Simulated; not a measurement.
As:

```
CELL_PARAMETERS angstrom
1.82500 -5.50000 0.00000
1.82500 5.50000 0.00000
0.00000 0.00000 4.47000
ATOMIC_POSITIONS crystal
As 0.39000 0.61000 0.56000
As 0.89000 0.11000 0.94000
As 0.61000 0.39000 0.44000
As 0.11000 0.89000 0.06000
```

This isn't the form of As at room conditions, which is rhombohedral.

Base run:

| Property | Result |
| --- | --- |
| Program | unnamed code |
| Functional | r2SCAN |
| Potentials or basis | all-electron LAPW, scalar-relativistic |
| Cutoff | 275 eV (chosen from the basis error) |
| Basis error allowed | 0.002 eV/atom |
| k mesh | 8 × 8 × 6 |
| Occupations | fermi-dirac, width 0.05 eV |
| Spin | no spin polarisation |

Its results: pressure 1.4 GPa; largest force 0.379 eV/Å.

Task: The run is repeated on the same cell with these changes: functional from r2SCAN to LDA. What comes out?

Result: Pressure -1.9 GPa; largest force 0.192 eV/Å.

Wall time of the runs with 4 atoms in the input: r2SCAN band structure, 54 s; LDA band structure, 55 s. They ran on 2 threads of Intel Xeon Platinum 8375C (Ice Lake). This isn't a like-for-like benchmark. The hosts were shared, so the times are rough. The program was a development build.
